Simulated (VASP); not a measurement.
# VH2 (Fm-3m) in VASP: a series of runs

The runs below take VH2 through single point, with PBEsol.

All numbers are computed with VASP 6.6.1; they aren't measurements. Logs are shortened: lines on timing, memory, paths and dates and some standing lists are left out, and cuts for length are marked.

## Step 1: The structure

It takes space group Fm-3m (No. 225, cubic). The conventional cell has a = 4.271 Å, b = 4.271 Å, c = 4.271 Å, α = 90.00°, β = 90.00°, γ = 90.00°. V (site symmetry m-3m) has 8 H at 1.85 Å as nearest neighbours. H (site symmetry -43m) is surrounded by 4 V at 1.85 Å.

## Step 2: Single point, PBEsol, collinear spin, ferromagnetic start

Input file INCAR:

```
PREC     = Accurate       # precision mode
ENCUT    = 500            # plane-wave cutoff, eV
EDIFF    = 1E-6           # SCF threshold, eV
ISMEAR   = 0              # smearing method
SIGMA    = 0.05           # smearing width, eV
LREAL    = F              # projectors in reciprocal space
LASPH    = T              # aspherical terms in the spheres
NELM     = 100            # most SCF steps
ALGO     = Normal         # electronic algorithm
ISIF     = 2              # what is computed and relaxed
LWAVE    = F              # write WAVECAR
LCHARG   = F              # write CHGCAR
ISPIN    = 2              # spin polarisation
MAGMOM   = 2 0 0          # initial moments
LORBIT   = 11             # projections on sites
LMAXMIX  = 4              # l up to which the mixer works
GGA      = PS             # functional
NBANDS   = 18             # bands
ADDGRID  = F
```

Input file KPOINTS:

```
Automatic mesh
0
Gamma
  2 2 2
```

Input file POSCAR:

```
VH2
1.0
    0.0000000000      2.1355000000      2.1355000000
    2.1355000000      0.0000000000      2.1355000000
    2.1355000000      2.1355000000      0.0000000000
V H
1 2
Direct
    0.0000000000      0.0000000000      0.0000000000
    0.7500000000      0.7500000000      0.7500000000
    0.2500000000      0.2500000000      0.2500000000
```

Potentials or basis: VASP PAW PBE potentials, release 64 (V_sv, H).

Command:

```console
$ cat potpaw_PBE.64/V_sv/POTCAR potpaw_PBE.64/H/POTCAR > POTCAR
$ mpirun -np 1 vasp_std > vasp.out
```

OUTCAR:

```text
PREC = Accurate
   ENCUT = 500
   EDIFF = 1E-6
   ISMEAR = 0
   LREAL = F
   LASPH = T
   NELM = 100
   ISIF = 2
   ISPIN = 2
   LORBIT = 11
   GGA = PS

 Found      3 irreducible k-points:

 Following reciprocal coordinates:
            Coordinates               Weight
  0.000000  0.000000  0.000000      1.000000
  0.500000  0.000000  0.000000      4.000000
  0.500000  0.500000  0.000000      3.000000
   k-points           NKPTS =      3   k-points in BZ     NKDIM =      3   number of bands    NBANDS=     18
   number of dos      NEDOS =    301   number of ions     NIONS =      3
   total plane-waves  NPLWV =  13824
   dimension x,y,z NGX =    24 NGY =   24 NGZ =   24
   dimension x,y,z NGXF=    48 NGYF=   48 NGZF=   48
   ions per type =               1   2
   NGX,Y,Z   is equivalent  to a cutoff of  13.21, 13.21, 13.21 a.u.
   NGXF,Y,Z  is equivalent  to a cutoff of  26.42, 26.42, 26.42 a.u.
 SYSTEM =  unknown system
   PREC   = accura    normal or accurate (medium, high low for compatibility)
   ISTART =      0    job   : 0-new  1-cont  2-samecut
   ICHARG =      2    charge: 1-file 2-atom 10-const
   ISPIN  =      2    spin polarized calculation?
   LNONCOLLINEAR =      F non collinear calculations
   LSORBIT =      F    spin-orbit coupling
   LASPH  =      T    aspherical Exc in radial PAW
   ENCUT  =  500.0 eV  36.75 Ry    6.06 a.u.   5.51  5.51  5.51*2*pi/ulx,y,z
   NELM   =    100;   NELMIN=  2; NELMDL= -5     # of ELM steps
   EDIFF  = 0.1E-05   stopping-criterion for ELM
   LREAL  =      F    real-space projection
   EDIFFG = 0.1E-04   stopping-criterion for IOM
   NSW    =      0    number of steps for IOM
   IBRION =     -1    ionic relax: 0-MD 1-quasi-New 2-CG
   NFREE  =      0    steps in history (QN), initial steepest desc. (CG)
   ISIF   =      2    stress and relaxation
   ISYM   =      2    0-nonsym 1-usesym 2-fastsym
   POTIM  = 0.5000    time-step for ionic-motion
   TEBEG  =    0.0;   TEEND  =   0.0 temperature during run
   PSTRESS=    0.0 pullay stress
   NELECT =      15.0000    total number of electrons
   NUPDOWN=      -1.0000    fix difference up-down
   EMIN   =  10.00;   EMAX   =-10.00  energy-range for DOS
   EFERMI =   0.00;   METHOD = LEGACY
   ISMEAR =     0;   SIGMA  =   0.05  broadening in eV -4-tet -1-fermi 0-gaus
   EFERMI_NEDOS =   21; number of points for ismear=-14 and -15
   IALGO  =     38    algorithm
   IMIX   =      4    mixing-type and parameters
     AMIX     =   0.40;   BMIX     =  1.00
     AMIX_MAG =   1.60;   BMIX_MAG =  1.00
  volume/ion in A,a.u.               =       6.49        43.81
  Fermi-wavevector in a.u.,A,eV,Ry     =   1.500591  2.835706 30.637237  2.251773
  Thomas-Fermi vector in A             =   2.612072
   LORBIT       =     11    0 simple, 1 ext, 2 COOP (PROOUT), +10 PAW based schemes
   GGA     = PS    functional components
   LHFCALC =     F    Hartree Fock is set to
   AEXX    =    0.0000 exact exchange contribution
   IVDW    =     0    specifies the selected vdW correction
   LEPSILON=     F    determine dielectric tensor
   LRPA    =     F    only Hartree local field effects (RPA)
 spin polarized calculation
 Gauss-broadening in eV      SIGMA  =   0.05
  energy-cutoff  :      500.00
  volume of cell :       19.48
 maximum number of plane-waves:       531
 NGX is ok and might be reduce to    24
   NGX = 11   NGY = 11   NGZ = 11

 number of electron      15.0000005 magnetization      -0.0796860

 number of electron      15.0000005 magnetization       0.2504003

 Free energy of the ion-electron system (eV)
  ---------------------------------------------------
  ext. energy  EPLUGINS =         0.00000000
  ---------------------------------------------------
  free energy    TOTEN  =       -17.11443392 eV

  energy without entropy =      -17.10319872  energy(sigma->0) =      -17.10881632

 E-fermi :   7.2628     XC(G=0): -12.2857

 val. band max:        7.2389966650   @ k =   0.5000   0.0000   0.0000
 cond. band min:       8.5852385147   @ k =   0.0000   0.0000   0.0000
 fundamental gap:      1.3462418497
 Fermi energy:         7.2628434234

 spin component 1

 k-point     1 :       0.0000    0.0000    0.0000
  band No.  band energies     occupation
      1     -56.4414      1.00000
      2     -30.2493      1.00000
      3     -30.2493      1.00000
      4     -30.2493      1.00000
      5      -3.3975      1.00000
      6       6.9364      1.00000
      7       6.9364      1.00000
      8       6.9364      1.00000
      9       8.5852      0.00000
     10       8.5852      0.00000
     11       9.1718      0.00000
     12      23.6780      0.00000
     13      24.9155      0.00000
     14      24.9155      0.00000
     15      24.9155      0.00000
     16      27.1146      0.00000
     17      27.1146      0.00000
     18      27.1146      0.00000

 k-point     2 :       0.5000    0.0000    0.0000
  band No.  band energies     occupation
      1     -56.3936      1.00000
      2     -30.5804      1.00000
      3     -30.2921      1.00000
      4     -30.2921      1.00000
      5       0.1762      1.00000
      6       2.3756      1.00000
      7       7.0482      1.00000
      8       7.0482      1.00000
      9       9.3370      0.00000
     10       9.3370      0.00000
     11      11.9709      0.00000
     12      15.5950      0.00000
     13      21.9620      0.00000
     14      22.1890      0.00000
     15      22.1890      0.00000
     16      25.7275      0.00000
     17      25.7275      0.00000
     18      35.4486      0.00000

 k-point     3 :       0.5000    0.5000    0.0000
  band No.  band energies     occupation
      1     -56.3779      1.00000
      2     -30.5717      1.00000
      3     -30.3617      1.00000
      4     -30.3617      1.00000
      5       1.6488      1.00000
      6       2.3767      1.00000
      7       4.3439      1.00000
      8       9.4181      0.00000
      9       9.4573      0.00000
     10       9.4573      0.00000
     11      14.5481      0.00000
     12      15.6063      0.00000
     13      15.7090      0.00000
     14      15.7090      0.00000
     15      23.2769      0.00000
     16      31.1375      0.00000
     17      34.4779      0.00000
     18      38.3894      0.00000
 Fermi energy:         7.2628434234

 spin component 2

 k-point     1 :       0.0000    0.0000    0.0000
  band No.  band energies     occupation
      1     -56.2348      1.00000
      2     -30.0427      1.00000
      3     -30.0427      1.00000
      4     -30.0427      1.00000
      5      -3.3293      1.00000
      6       7.0992      1.00000
      7       7.0992      1.00000
      8       7.0992      1.00000
      9       8.8213      0.00000
     10       8.8213      0.00000
     11       9.1750      0.00000
     12      23.6960      0.00000
     13      25.0283      0.00000
     14      25.0283      0.00000
     15      25.0283      0.00000
     16      27.2215      0.00000
     17      27.2215      0.00000
     18      27.2215      0.00000

 k-point     2 :       0.5000    0.0000    0.0000
  band No.  band energies     occupation
      1     -56.1867      1.00000
      2     -30.3761      1.00000
      3     -30.0857      1.00000
      4     -30.0857      1.00000
      5       0.2510      1.00000
      6       2.4299      1.00000
      7       7.2390      0.75000
      8       7.2390      0.75000
      9       9.5459      0.00000
     10       9.5459      0.00000
     11      12.1366      0.00000
     12      15.6418      0.00000
     13      22.0403      0.00000
     14      22.2983      0.00000
     15      22.2983      0.00000
     16      25.8461      0.00000
     17      25.8461      0.00000
     18      35.5109      0.00000

 k-point     3 :       0.5000    0.5000    0.0000
  band No.  band energies     occupation
      1     -56.1710      1.00000
      2     -30.3674      1.00000
      3     -30.1557      1.00000
      4     -30.1557      1.00000
      5       1.7319      1.00000
      6       2.4252      1.00000
      7       4.5049      1.00000
      8       9.6372      0.00000
      9       9.6372      0.00000
     10       9.6618      0.00000
     11      14.7260      0.00000
     12      15.7214      0.00000
     13      15.8149      0.00000
     14      15.8149      0.00000
     15      23.3907      0.00000
     16      31.2219      0.00000
     17      34.5958      0.00000
     18      38.4510      0.00000

------------------------ aborting loop because EDIFF is reached ----------------------------------------

  FORCE on cell =-STRESS in cart. coord.  units (eV):
  Direction    XX          YY          ZZ          XY          YZ          ZX
  --------------------------------------------------------------------------------------
  -------------------------------------------------------------------------------------
  Total       -1.0417776     -1.0417776     -1.0417776      0.0000000      0.0000000     -0.0000000
  in kB      -85.6952737    -85.6952737    -85.6952737      0.0000000      0.0000000     -0.0000000
  external PRESSURE =     -85.6952737 kB  Pullay stress =       0.0000000 kB

 VOLUME and BASIS-vectors are now :
 -----------------------------------------------------------------------------
  energy-cutoff  :      500.00
  volume of cell :       19.48
      direct lattice vectors                 reciprocal lattice vectors
     0.000000000  2.135500000  2.135500000    -0.234137204  0.234137204  0.234137204
     2.135500000  0.000000000  2.135500000     0.234137204 -0.234137204  0.234137204
     2.135500000  2.135500000  0.000000000     0.234137204  0.234137204 -0.234137204

 POSITION                                       TOTAL-FORCE (eV/Angst)
 -----------------------------------------------------------------------------------
      0.00000      0.00000      0.00000         0.000000     -0.000000      0.000000
      3.20325      3.20325      3.20325        -0.000000     -0.000000      0.000000
      1.06775      1.06775      1.06775         0.000000      0.000000     -0.000000
 -----------------------------------------------------------------------------------
    total drift:                               -0.000000      0.000000      0.000000

  FREE ENERGIE OF THE ION-ELECTRON SYSTEM (eV)
  ---------------------------------------------------
  free  energy   TOTEN  =       -17.1144339230 eV

  energy  without entropy=      -17.1031987231  energy(sigma->0) =      -17.10881632

 total charge

# of ion       s       p       d       tot
------------------------------------------
    1        2.213   6.250   3.136  11.599
    2        0.548   0.030   0.000   0.578
    3        0.548   0.030   0.000   0.578
--------------------------------------------------
tot          3.309   6.309   3.136  12.755

 magnetization (x)

# of ion       s       p       d       tot
------------------------------------------
    1        0.000   0.001   0.219   0.220
    2       -0.002   0.001   0.000  -0.001
    3       -0.002   0.001   0.000  -0.001
--------------------------------------------------
tot         -0.004   0.004   0.219   0.219
```

Run time: 3.2 s. Hardware: 1 thread of AMD EPYC 9R45 (Zen 5), shared host; peak memory 0.11 GiB.

The run converged, but some of its settings lie outside the range that counts as converged, so its numbers aren't taken as properties of the crystal.

What came out:

| Item | Value |
| --- | --- |
| Free energy | -17.1144 eV |
| Pressure | -8.6 GPa |
| Band gap on the k mesh | none (metal or under the smearing width) |
| Net moment | 0.25 μB per cell |
| Site moments | V +0.22; H -0.00 μB |
| Valence electrons inside the program's atomic spheres | V 11.60; H 0.58 |

Caveat: the k mesh is coarse (spacing up to 1.27 Å⁻¹), so the values aren't converged; the PAW data sets were made with another functional, which shifts forces and pressure a little.

## Step 3: Single point, PBEsol, collinear spin, ferromagnetic start

INCAR is that of step 2.

KPOINTS is that of step 2.

Input file POSCAR:

```
VH2
1.0
    0.0000000000      2.1355000000      2.1355000000
    2.1355000000      0.0000000000      2.1355000000
    2.1355000000      2.1355000000      0.0000000000
V H
1 2
Direct
    0.0461010000     -0.0262600000     -0.0131470000
    0.7548850000      0.7642400000      0.7593950000
    0.2340980000      0.2684520000      0.2434820000
```

Potentials or basis: VASP PAW PBE potentials, release 64 (V_sv, H).

Command:

```console
$ cat potpaw_PBE.64/V_sv/POTCAR potpaw_PBE.64/H/POTCAR > POTCAR
$ mpirun -np 1 vasp_std > vasp.out
```

It took 4.5 s on 1 thread of AMD EPYC 9R45 (Zen 5), shared host; peak memory 0.11 GiB.

These settings aren't checked as converged: the numbers below hold their error.

Results:

```yaml
Free_energy: -17.0929 eV
Pressure: -7.2 GPa
Largest_force: 0.631 eV/Å
Band_gap_on_the_k_mesh: none (metal or under the smearing width)
Net_moment: 0.25 μB per cell
Site_moments: V +0.22; H -0.00 μB
Valence_electrons_inside_the_program's_atomic_spheres: V 11.59; H 0.59
```

Caveat: the k mesh is coarse (spacing up to 1.27 Å⁻¹), so the values aren't converged; the PAW data sets were made with another functional, which shifts forces and pressure a little.

## Step 4: For comparison

An earlier run on the cell as given: functional PBE; potentials or basis VASP PAW PBE potentials, release 64 (V_sv, H); cutoff 520 eV; k mesh 11 × 11 × 11; occupations fermi-dirac, width 0.05 eV; collinear spin, ferromagnetic start; starting moments [2.0, 0.0, 0.0] μB.

* Pressure: -6.8 GPa
* Band gap on the k mesh: none (metal or under the smearing width)
* Net moment: 0.00 μB per cell
* Valence electrons inside the program's atomic spheres: V 11.57; H 0.60
